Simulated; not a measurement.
**BiF3, a database entry at a rescaled volume**

```xyz
4
Lattice="0.0000 2.8811 2.8811 2.8811 0.0000 2.8811 2.8811 2.8811 0.0000" Properties=species:S:1:pos:R:3 pbc="T T T"
Bi    0.0000    0.0000    0.0000
F     2.8811    2.8811    2.8811
F     1.4406    1.4406    1.4406
F     4.3217    4.3217    4.3217
```

Level: r2SCAN, no spin polarisation; 500 eV; 8×8×8 Γ-centred mesh; fermi-dirac occupations (width 0.1 eV); the program, fixed geometry.

Metal or insulator? Give the gap.

The gap is 4.66 eV, indirect (the least direct gap found is 4.86 eV).

What is the formation energy?

-2.38 eV an atom against the elements' usual phases (free molecules for gases, crystals otherwise, with no correction for O₂ or N₂), so it is bound against them; other compounds may still compete. Relaxing would lower it.

Describe some of the short contacts.

Bi–F at 2.50 Å: least valence density 0.27 e/Å³ and ELF 0.12 there, a closed-shell (ionic or weak) contact. F–F at 2.50 Å: least valence density 0.13 e/Å³ and ELF 0.03 there, a closed-shell (ionic or weak) contact. These are pseudo-fields; inside the PAW spheres they differ from the all-electron ones.

Which orbitals make up the band edges?

Within 0.7 eV of the edges, the states project mainly on F p (97 %) below the gap and on Bi p (75 %) and F p (12 %) above it.

Which element gives electrons and which takes them?

Bader charges in e: Bi +2.31, F -0.77. In the mean Bi gives up most and F takes most.

What does the stress say?

The pressure is -3.9 GPa (compression positive), so with the atoms held at these fractions the cell would first shrink.

Origin: a database entry at a rescaled volume. Caveats: no spin-orbit coupling, which can shift this gap by tenths of an eV.

Timing: the run behind this (4 atoms in its input) took 41 s of wall time on one thread (processor not recorded). The program was a development build.
